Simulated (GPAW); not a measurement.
# Cu2O (Cuprite) (Pn-3m) in GPAW: settings compared

The runs below take Cu2O (Cuprite) through dielectric tensor, with AM05, LDA, PBEsol, PBE.

All numbers are computed with GPAW 26.7.0; they aren't measurements. Logs are shortened: lines on timing, memory, paths and dates and some standing lists are left out, and cuts for length are marked. The log counts tension as positive stress, the text compression.

**1. The crystal as given**

It takes space group Pn-3m (No. 224, cubic). The conventional cell has a = 4.260 Å, b = 4.260 Å, c = 4.260 Å, α = 90.00°, β = 90.00°, γ = 90.00°. Cu (site symmetry -3m) has 2 O at 1.84 Å as nearest neighbours. Around O (site symmetry -43m) lie 4 Cu at 1.84 Å.

**2. Dielectric tensor, AM05**

The input, run.py:

```python
import numpy as np
from ase.dft.bandgap import bandgap
from ase.io import read, write
from gpaw import GPAW, PW, setup_paths
from gpaw.response.df import DielectricFunction

setup_paths.insert(0, '.')

atoms = read('Cu2O.xyz')

calc = GPAW(mode=PW(650),
            xc='AM05',
            kpts={'size': (5, 5, 5), 'gamma': True},
            occupations={'name': 'fermi-dirac', 'width': 0.001},
            nbands=51,
            convergence={'density': 1e-06},
            maxiter=150,
            txt='gpaw.txt')
atoms.calc = calc
energy = atoms.get_potential_energy()
calc.write('gs.gpw')
write('result.traj', atoms)
print(f'Energy: {energy:.6f} eV')
print('Fermi level:', round(calc.get_fermi_level(), 4), 'eV')
print(f'Gap: {bandgap(calc)[0]:.4f} eV, direct: {bandgap(calc, direct=True)[0]:.4f} eV')

for size in [(9, 9, 9)]:
    name = 'x'.join(str(n) for n in size)
    dense = calc.fixed_density(kpts={'size': size, 'gamma': True},
                               nbands=82, convergence={'bands': 76, 'eigenstates': 1e-7},
                               update_fermi_level=True, txt=f'dense-{name}.txt')
    dense.write(f'{name}.gpw', mode='all')
    df = DielectricFunction(f'{name}.gpw', frequencies=np.array([0.0]), hilbert=False, eta=0.001,
                            ecut=80, nbands=76, intraband=False, txt=f'df-{name}.txt')
    for xc in ['RPA']:
        for direction in ['x', 'y', 'z', [0, 1, 1], [1, 0, 1], [1, 1, 0]]:
            e0, e = df.get_macroscopic_dielectric_constant(xc=xc, direction=direction)
            print(f'{name} {xc} {direction}: {e0:.4f} without, {e:.4f} with local fields')
```

The input, Cu2O.xyz:

```xyz
6
Lattice="4.2600000000 0.0000000000 0.0000000000 0.0000000000 4.2600000000 0.0000000000 0.0000000000 0.0000000000 4.2600000000" Properties=species:S:1:pos:R:3 pbc="T T T"
Cu     3.1950000000      1.0650000000      3.1950000000
Cu     3.1950000000      3.1950000000      1.0650000000
Cu     1.0650000000      3.1950000000      3.1950000000
Cu     1.0650000000      1.0650000000      1.0650000000
O      2.1300000000      2.1300000000      2.1300000000
O      0.0000000000      0.0000000000      0.0000000000
```

Potentials or basis: PAW data sets generated in the run's folder for this functional, pw.

Launch:

```bash
$ gpaw-setup -f AM05 Cu O
$ OMP_NUM_THREADS=1 python run.py
```

gpaw.txt:

```text
__  _  _
 | _ |_)|_||  |
 |__||  | ||/\| - 26.7.0

Input parameters:
  mode=PW(ecut=650.0),
  convergence={'density': 1e-06},
  kpts=MonkhorstPack(size=(5, 5, 5), gamma=True),
  maxiter=150,
  nbands=51,
  occupations=Occupations(name='fermi-dirac', width=0.001),
  xc=XC(name='AM05')

Diagonalizing LCAO Hamiltonian
Converting LCAO to pw mode
    .---------.
   /|         |
  / | Cu      |
 *  |         |
 |  |  O CuCu |
 |  .---------.
 | /Cu       /
 |/         /
 O---------*

Atoms  # Å, Bohr magnetons
|   | symbol |        x |        y |        z |    initial magnetic moments |
|---|--------|----------|----------|----------|-----------------------------|
| 0 |     Cu | 3.195000 | 1.065000 | 3.195000 | ( 0.0000,  0.0000,  0.0000) |
| 1 |     Cu | 3.195000 | 3.195000 | 1.065000 | ( 0.0000,  0.0000,  0.0000) |
| 2 |     Cu | 1.065000 | 3.195000 | 3.195000 | ( 0.0000,  0.0000,  0.0000) |
| 3 |     Cu | 1.065000 | 1.065000 | 1.065000 | ( 0.0000,  0.0000,  0.0000) |
| 4 |      O | 2.130000 | 2.130000 | 2.130000 | ( 0.0000,  0.0000,  0.0000) |
| 5 |      O | 0.000000 | 0.000000 | 0.000000 | ( 0.0000,  0.0000,  0.0000) |

Unit cell  # Å
| periodic |        x |        y |        z |  lengths |    angles |
|----------|----------|----------|----------|----------|-----------|
|      yes | 4.260000 | 0.000000 | 0.000000 | 4.260000 | 90.000000 |
|      yes | 0.000000 | 4.260000 | 0.000000 | 4.260000 | 90.000000 |
|      yes | 0.000000 | 0.000000 | 4.260000 | 4.260000 | 90.000000 |

Number of symmetries: 24
Symmetry operations  # r_c * U_cc + t_c -> r_c
|    | kind |            matrix            |
|----|------|------------------------------|
|  0 |  E   |  1, 0, 0,  0, 1, 0,  0, 0, 1 |
|  1 |  σ   |  1, 0, 0,  0, 0, 1,  0, 1, 0 |
|  2 |  σ   |  1, 0, 0,  0, 0,-1,  0,-1, 0 |
|  3 |  C2  |  1, 0, 0,  0,-1, 0,  0, 0,-1 |
|  4 |  σ   |  0, 1, 0,  1, 0, 0,  0, 0, 1 |
|  5 |  C3  |  0, 1, 0,  0, 0, 1,  1, 0, 0 |
|  6 |  C3  |  0, 1, 0,  0, 0,-1, -1, 0, 0 |
|  7 |  S4  |  0, 1, 0, -1, 0, 0,  0, 0,-1 |
|  8 |  C3  |  0, 0, 1,  1, 0, 0,  0, 1, 0 |
|  9 |  σ   |  0, 0, 1,  0, 1, 0,  1, 0, 0 |
| 10 |  S4  |  0, 0, 1,  0,-1, 0, -1, 0, 0 |
| 11 |  C3  |  0, 0, 1, -1, 0, 0,  0,-1, 0 |
| 12 |  C3  |  0, 0,-1,  1, 0, 0,  0,-1, 0 |
| 13 |  σ   |  0, 0,-1,  0, 1, 0, -1, 0, 0 |
| 14 |  S4  |  0, 0,-1,  0,-1, 0,  1, 0, 0 |
| 15 |  C3  |  0, 0,-1, -1, 0, 0,  0, 1, 0 |
| 16 |  S4  |  0,-1, 0,  1, 0, 0,  0, 0,-1 |
| 17 |  C3  |  0,-1, 0,  0, 0, 1, -1, 0, 0 |
| 18 |  C3  |  0,-1, 0,  0, 0,-1,  1, 0, 0 |
| 19 |  σ   |  0,-1, 0, -1, 0, 0,  0, 0, 1 |
| 20 |  C2  | -1, 0, 0,  0, 1, 0,  0, 0,-1 |
| 21 |  S4  | -1, 0, 0,  0, 0, 1,  0,-1, 0 |
| 22 |  S4  | -1, 0, 0,  0, 0,-1,  0, 1, 0 |
| 23 |  C2  | -1, 0, 0,  0,-1, 0,  0, 0, 1 |

BZ-sampling:
  Number of BZ points: 125
  Number of IBZ points: 10

  Monkhorst-Pack size: [5, 5, 5]
  Monkhorst-Pack shift: [0, 0, 0]

K-points  # in reciprocal-cell coordinates
|   |                                coordinates |     weight |
|---|--------------------------------------------|------------|
| 0 | (  0.00000000,   0.00000000,   0.00000000) | 0.00800000 |
| 1 | (  0.20000000,   0.00000000,   0.00000000) | 0.04800000 |
| 2 | (  0.20000000,   0.20000000,   0.00000000) | 0.09600000 |
| 3 | (  0.20000000,   0.20000000,   0.20000000) | 0.06400000 |
| 4 | (  0.40000000,   0.00000000,   0.00000000) | 0.04800000 |
| 5 | (  0.40000000,   0.20000000,   0.00000000) | 0.19200000 |
| 6 | (  0.40000000,   0.20000000,   0.20000000) | 0.19200000 |
| 7 | (  0.40000000,   0.40000000,   0.00000000) | 0.09600000 |
| 8 | (  0.40000000,   0.40000000,   0.20000000) | 0.19200000 |
| 9 | (  0.40000000,   0.40000000,   0.40000000) | 0.06400000 |

Plane wave coefficients: 2945
Cutoff: 650.0 eV

Spin-components: 1 (collinear spins)
Bands:           51
Projectors:      34
Spin-degeneracy: 2
Datatype:        complex128

Parallelization:
  kpt:    1
  domain: 1
  band:   1

Density:
  Valence electrons: 56.0
  Components: 1
  Grid points: [27 27 27]
  Charge: 0.0  # |e|

Potential:
  Grid points: [27 27 27]

species:
  Cu:
    name:    Copper
    Z:       29.0
    valence: 11
    core:    18
    charge:  0.0  # [|e|]
    compensation charges:
      type: gauss
      rc: 0.33  # [Å]
      lmax: 2
    cutoffs:
      filter: 2.06  # [Å]
      core: 2.43  # [Å]
    projectors
    | kind |    occ | energy [eV] | rcut [Å] |
    |------|--------|-------------|----------|
    |   4s |  1.000 |      -4.554 |    1.164 |
    |   4p |  0.000 |      -0.632 |    1.164 |
    |   3d | 10.000 |      -5.051 |    1.058 |
    |    s |        |      22.657 |    1.164 |
    |    p |        |      26.579 |    1.164 |
    |    d |        |      22.160 |    1.058 |

    Using partial waves for Cu as LCAO basis

  O:
    name:    Oxygen
    Z:       8.0
    valence: 6
    core:    2
    charge:  0.0  # [|e|]
    compensation charges:
      type: gauss
      rc: 0.21  # [Å]
      lmax: 2
    cutoffs:
      filter: 1.17  # [Å]
      core: 0.83  # [Å]
    projectors
    | kind |    occ | energy [eV] | rcut [Å] |
    |------|--------|-------------|----------|
    |   2s |  2.000 |     -23.729 |    0.688 |
    |   2p |  4.000 |      -8.955 |    0.598 |
    |    s |        |       3.482 |    0.688 |
    |    p |        |      18.256 |    0.598 |
    |    d |        |       0.000 |    0.619 |

    Using partial waves for O as LCAO basis

Reference energy: -183881.606738  # eV

eigensolver:
  PPCG
  Converge bands: occupied
  niter=2

density mixing:
  MSR1-Mixer
  Pratt-step length: 0.05
  Maximum mixing coefficient: 0.75
  Old densities: 10
  SVD Regularization: 0.005
  Good broyden scale: 1.0
  Trust region scale: 1.0
  Backstep threshold: 4.0
  History deletion threshold: 6.0
  Fourier metric: weight=20.0, sigma=0.015

occupation numbers:
  Fermi-Dirac:
    width: 0.0010  # eV

poisson solver:
  ecut: 5200.0  # eV

xc functional:
  name: AM05 with 2 nearest neighbor stencil

convergence criteria:
- Maximum integral of absolute [dens]ity change: 1e-06 electrons / valence electron
- Maximum [total energy] change in last 3 cyles: 0.0005 eV / valence electron
- Maximum integral of absolute [eigenst]ate change: 4e-08 eV^2 / valence electron
maximum number of iterations: 150

SCF iterations
|iter     | |      energy | eigst |  dens |
|---------|-|-------------|-------|-------|
|iter:   1| |  -34.265608 | +0.30 |       |
|iter:   2| |  -31.876801 | -1.55 | -0.96 |
|iter:   3| |  -28.448803 | -1.19 | -1.08 |
|iter:   4| |  -28.384329 | -3.12 | -1.73 |
|iter:   5| |  -28.343620 | -3.60 | -1.89 |
|iter:   6| |  -28.341545 | -4.45 | -2.50 |
|iter:   7| |  -28.341560c| -5.59 | -3.11 |
|iter:   8| |  -28.341570c| -5.79 | -3.67 |
|iter:   9| |  -28.341558c| -6.52 | -3.91 |
|iter:  10| |  -28.341558c| -8.43c| -4.48 |
|iter:  11| |  -28.341558c| -7.42c| -4.66 |
|iter:  12| |  -28.341558c| -8.40c| -5.68 |
|iter:  13| |  -28.341558c| -9.11c| -6.08c|

Converged in 13 steps
Energy contributions relative to reference atoms: (reference = -183881.606738)

Energy contributions:
  Kinetic:         -14.207534
  Coulomb:           3.694565
  Zero:              0.606927
  External:          0.000000
  Xc:              -18.435517
  Entropy:          -0.000000
  Spinorbit:         0.000000
  ----------------------------
  Free energy:     -28.341558
  Extrapolated:    -28.341558

dipole moment: (-11.946329, -11.946329, -11.946329)  # |e|*Ang

Fermi level: 5.450
Eigenvalues  # (at kpt = [0.000, 0.000, 0.000])
| band index |      eig [eV] | occ [0-2] |
|------------|---------------|-----------|
|          0 |       -14.769 |     2.000 |
|        ... |               |           |
|         20 |         3.466 |     2.000 |
|         21 |         3.466 |     2.000 |
|         22 |         3.646 |     2.000 |
|         23 |         3.646 |     2.000 |
|         24 |         3.646 |     2.000 |
|         25 |         5.231 |     2.000 |
[... 8 lines left out ...]
|         34 |        14.553 |     0.000 |
|         35 |        14.553 |     0.000 |
|        ... |               |           |
|         50 |        28.490 |     0.000 |

Gap: 0.520 eV
Transition (v -> c):
  (s=0, k=0, n=27, [0.00, 0.00, 0.00]) -> (s=0, k=0, n=28, [0.00, 0.00, 0.00])
No difference between direct/indirect transitions
# Writing to gs.gpw (mode='')
```

Run time: 4.8 min. Hardware: 1 thread of Arm Neoverse V2, shared host; peak memory 0.55 GiB.

What came out:

```
Free energy                             : -28.3416 eV
Band gap on the k mesh                  : 0.52 eV, direct
Electronic dielectric tensor (diagonal) : 8.96
```

Electronic dielectric tensor:
```
8.96 0.00 0.00
0.00 8.96 0.00
0.00 0.00 8.96
```

Caveat: the gap is small at this level, which inflates the dielectric constant; the long-wavelength limit can be off by several per cent where d states take part; an odd mesh through Γ misses points on the zone boundary, where band edges often lie.

**3. Dielectric tensor, LDA**

Changes to run.py since step 2:

```diff
@@ -3,6 +3,4 @@
 from ase.io import read, write
-from gpaw import GPAW, PW, setup_paths
+from gpaw import GPAW, PW
 from gpaw.response.df import DielectricFunction
-
-setup_paths.insert(0, '.')
 
@@ -11,3 +9,3 @@
 calc = GPAW(mode=PW(650),
-            xc='AM05',
+            xc='LDA',
             kpts={'size': (5, 5, 5), 'gamma': True},
```

Cu2O.xyz is that of step 2.

Potentials or basis: the program's PAW data sets (release 1.2.1) made for this functional, pw.

Launch:

```bash
$ OMP_NUM_THREADS=1 python run.py
```

gpaw.txt:

```text
__  _  _
 | _ |_)|_||  |
 |__||  | ||/\| - 26.7.0

Input parameters:
  mode=PW(ecut=650.0),
  convergence={'density': 1e-06},
  kpts=MonkhorstPack(size=(5, 5, 5), gamma=True),
  maxiter=150,
  nbands=51,
  occupations=Occupations(name='fermi-dirac', width=0.001),
  xc=XC(name='LDA')

Diagonalizing LCAO Hamiltonian
Converting LCAO to pw mode
    .---------.
   /|         |
  / | Cu      |
 *  |         |
 |  |  O CuCu |
 |  .---------.
 | /Cu       /
 |/         /
 O---------*

Atoms  # Å, Bohr magnetons
|   | symbol |        x |        y |        z |    initial magnetic moments |
|---|--------|----------|----------|----------|-----------------------------|
| 0 |     Cu | 3.195000 | 1.065000 | 3.195000 | ( 0.0000,  0.0000,  0.0000) |
| 1 |     Cu | 3.195000 | 3.195000 | 1.065000 | ( 0.0000,  0.0000,  0.0000) |
| 2 |     Cu | 1.065000 | 3.195000 | 3.195000 | ( 0.0000,  0.0000,  0.0000) |
| 3 |     Cu | 1.065000 | 1.065000 | 1.065000 | ( 0.0000,  0.0000,  0.0000) |
| 4 |      O | 2.130000 | 2.130000 | 2.130000 | ( 0.0000,  0.0000,  0.0000) |
| 5 |      O | 0.000000 | 0.000000 | 0.000000 | ( 0.0000,  0.0000,  0.0000) |

Unit cell  # Å
| periodic |        x |        y |        z |  lengths |    angles |
|----------|----------|----------|----------|----------|-----------|
|      yes | 4.260000 | 0.000000 | 0.000000 | 4.260000 | 90.000000 |
|      yes | 0.000000 | 4.260000 | 0.000000 | 4.260000 | 90.000000 |
|      yes | 0.000000 | 0.000000 | 4.260000 | 4.260000 | 90.000000 |

Number of symmetries: 24
Symmetry operations  # r_c * U_cc + t_c -> r_c
|    | kind |            matrix            |
|----|------|------------------------------|
|  0 |  E   |  1, 0, 0,  0, 1, 0,  0, 0, 1 |
|  1 |  σ   |  1, 0, 0,  0, 0, 1,  0, 1, 0 |
|  2 |  σ   |  1, 0, 0,  0, 0,-1,  0,-1, 0 |
|  3 |  C2  |  1, 0, 0,  0,-1, 0,  0, 0,-1 |
|  4 |  σ   |  0, 1, 0,  1, 0, 0,  0, 0, 1 |
|  5 |  C3  |  0, 1, 0,  0, 0, 1,  1, 0, 0 |
|  6 |  C3  |  0, 1, 0,  0, 0,-1, -1, 0, 0 |
|  7 |  S4  |  0, 1, 0, -1, 0, 0,  0, 0,-1 |
|  8 |  C3  |  0, 0, 1,  1, 0, 0,  0, 1, 0 |
|  9 |  σ   |  0, 0, 1,  0, 1, 0,  1, 0, 0 |
| 10 |  S4  |  0, 0, 1,  0,-1, 0, -1, 0, 0 |
| 11 |  C3  |  0, 0, 1, -1, 0, 0,  0,-1, 0 |
| 12 |  C3  |  0, 0,-1,  1, 0, 0,  0,-1, 0 |
| 13 |  σ   |  0, 0,-1,  0, 1, 0, -1, 0, 0 |
| 14 |  S4  |  0, 0,-1,  0,-1, 0,  1, 0, 0 |
| 15 |  C3  |  0, 0,-1, -1, 0, 0,  0, 1, 0 |
| 16 |  S4  |  0,-1, 0,  1, 0, 0,  0, 0,-1 |
| 17 |  C3  |  0,-1, 0,  0, 0, 1, -1, 0, 0 |
| 18 |  C3  |  0,-1, 0,  0, 0,-1,  1, 0, 0 |
| 19 |  σ   |  0,-1, 0, -1, 0, 0,  0, 0, 1 |
| 20 |  C2  | -1, 0, 0,  0, 1, 0,  0, 0,-1 |
| 21 |  S4  | -1, 0, 0,  0, 0, 1,  0,-1, 0 |
| 22 |  S4  | -1, 0, 0,  0, 0,-1,  0, 1, 0 |
| 23 |  C2  | -1, 0, 0,  0,-1, 0,  0, 0, 1 |

BZ-sampling:
  Number of BZ points: 125
  Number of IBZ points: 10

  Monkhorst-Pack size: [5, 5, 5]
  Monkhorst-Pack shift: [0, 0, 0]

K-points  # in reciprocal-cell coordinates
|   |                                coordinates |     weight |
|---|--------------------------------------------|------------|
| 0 | (  0.00000000,   0.00000000,   0.00000000) | 0.00800000 |
| 1 | (  0.20000000,   0.00000000,   0.00000000) | 0.04800000 |
| 2 | (  0.20000000,   0.20000000,   0.00000000) | 0.09600000 |
| 3 | (  0.20000000,   0.20000000,   0.20000000) | 0.06400000 |
| 4 | (  0.40000000,   0.00000000,   0.00000000) | 0.04800000 |
| 5 | (  0.40000000,   0.20000000,   0.00000000) | 0.19200000 |
| 6 | (  0.40000000,   0.20000000,   0.20000000) | 0.19200000 |
| 7 | (  0.40000000,   0.40000000,   0.00000000) | 0.09600000 |
| 8 | (  0.40000000,   0.40000000,   0.20000000) | 0.19200000 |
| 9 | (  0.40000000,   0.40000000,   0.40000000) | 0.06400000 |

Plane wave coefficients: 2945
Cutoff: 650.0 eV

Spin-components: 1 (collinear spins)
Bands:           51
Projectors:      34
Spin-degeneracy: 2
Datatype:        complex128

Parallelization:
  kpt:    1
  domain: 1
  band:   1

Density:
  Valence electrons: 56.0
  Components: 1
  Grid points: [27 27 27]
  Charge: 0.0  # |e|

Potential:
  Grid points: [27 27 27]

species:
  Cu:
    name:    Copper
    Z:       29.0
    valence: 11
    core:    18
    charge:  0.0  # [|e|]
    compensation charges:
      type: gauss
      rc: 0.33  # [Å]
      lmax: 2
    cutoffs:
      filter: 2.06  # [Å]
      core: 2.43  # [Å]
    projectors
    | kind |    occ | energy [eV] | rcut [Å] |
    |------|--------|-------------|----------|
    |   4s |  1.000 |      -4.857 |    1.164 |
    |   4p |  0.000 |      -0.783 |    1.164 |
    |   3d | 10.000 |      -5.324 |    1.058 |
    |    s |        |      22.354 |    1.164 |
    |    p |        |      26.429 |    1.164 |
    |    d |        |      21.887 |    1.058 |

    Using partial waves for Cu as LCAO basis

  O:
    name:    Oxygen
    Z:       8.0
    valence: 6
    core:    2
    charge:  0.0  # [|e|]
    compensation charges:
      type: gauss
      rc: 0.21  # [Å]
      lmax: 2
    cutoffs:
      filter: 1.17  # [Å]
      core: 0.83  # [Å]
    projectors
    | kind |    occ | energy [eV] | rcut [Å] |
    |------|--------|-------------|----------|
    |   2s |  2.000 |     -23.752 |    0.688 |
    |   2p |  4.000 |      -9.195 |    0.598 |
    |    s |        |       3.459 |    0.688 |
    |    p |        |      18.016 |    0.598 |
    |    d |        |       0.000 |    0.619 |

    Using partial waves for O as LCAO basis

Reference energy: -183860.204327  # eV

eigensolver:
  PPCG
  Converge bands: occupied
  niter=2

density mixing:
  MSR1-Mixer
  Pratt-step length: 0.05
  Maximum mixing coefficient: 0.75
  Old densities: 10
  SVD Regularization: 0.005
  Good broyden scale: 1.0
  Trust region scale: 1.0
  Backstep threshold: 4.0
  History deletion threshold: 6.0
  Fourier metric: weight=20.0, sigma=0.015

occupation numbers:
  Fermi-Dirac:
    width: 0.0010  # eV

poisson solver:
  ecut: 5200.0  # eV

xc functional:
  name: None

convergence criteria:
- Maximum integral of absolute [dens]ity change: 1e-06 electrons / valence electron
- Maximum [total energy] change in last 3 cyles: 0.0005 eV / valence electron
- Maximum integral of absolute [eigenst]ate change: 4e-08 eV^2 / valence electron
maximum number of iterations: 150

SCF iterations
|iter     | |      energy | eigst |  dens |
|---------|-|-------------|-------|-------|
|iter:   1| |  -38.556678 | +0.40 |       |
|iter:   2| |  -36.147280 | -1.33 | -0.96 |
|iter:   3| |  -32.740254 | -0.97 | -1.08 |
|iter:   4| |  -32.659387 | -2.84 | -1.73 |
|iter:   5| |  -32.600978 | -3.20 | -1.89 |
|iter:   6| |  -32.597800 | -4.47 | -2.55 |
|iter:   7| |  -32.597694c| -5.38 | -3.11 |
|iter:   8| |  -32.597685c| -5.54 | -3.68 |
|iter:   9| |  -32.597673c| -6.42 | -3.95 |
|iter:  10| |  -32.597673c| -7.44c| -4.57 |
|iter:  11| |  -32.597673c| -7.51c| -4.80 |
|iter:  12| |  -32.597673c| -8.33c| -5.89 |
|iter:  13| |  -32.597673c| -8.40c| -6.01c|

Converged in 13 steps
Energy contributions relative to reference atoms: (reference = -183860.204327)

Energy contributions:
  Kinetic:         -14.585855
  Coulomb:           3.891991
  Zero:              0.457715
  External:          0.000000
  Xc:              -22.361524
  Entropy:          -0.000000
  Spinorbit:         0.000000
  ----------------------------
  Free energy:     -32.597673
  Extrapolated:    -32.597673

dipole moment: (-11.921217, -11.921217, -11.921217)  # |e|*Ang

Fermi level: 5.308
Eigenvalues  # (at kpt = [0.000, 0.000, 0.000])
| band index |      eig [eV] | occ [0-2] |
|------------|---------------|-----------|
|          0 |       -14.968 |     2.000 |
|        ... |               |           |
|         20 |         3.129 |     2.000 |
|         21 |         3.129 |     2.000 |
|         22 |         3.318 |     2.000 |
|         23 |         3.318 |     2.000 |
|         24 |         3.318 |     2.000 |
|         25 |         4.886 |     2.000 |
[... 8 lines left out ...]
|         34 |        14.168 |     0.000 |
|         35 |        14.168 |     0.000 |
|        ... |               |           |
|         50 |        28.143 |     0.000 |

Gap: 0.544 eV
Transition (v -> c):
  (s=0, k=0, n=27, [0.00, 0.00, 0.00]) -> (s=0, k=0, n=28, [0.00, 0.00, 0.00])
No difference between direct/indirect transitions
# Writing to gs.gpw (mode='')
```

Run time: 5.4 min. Hardware: 1 thread of Arm Neoverse V2, shared host; peak memory 0.55 GiB.

Results:

| Property | Result |
| --- | --- |
| Free energy | -32.5977 eV |
| Band gap on the k mesh | 0.54 eV, direct |
| Electronic dielectric tensor (diagonal) | 8.85 |

Electronic dielectric tensor:
```
8.85 0.00 0.00
0.00 8.85 0.00
0.00 0.00 8.85
```

Caveat: the gap is small at this level, which inflates the dielectric constant; the long-wavelength limit can be off by several per cent where d states take part; an odd mesh through Γ misses points on the zone boundary, where band edges often lie.

[end of part 1 of 3]
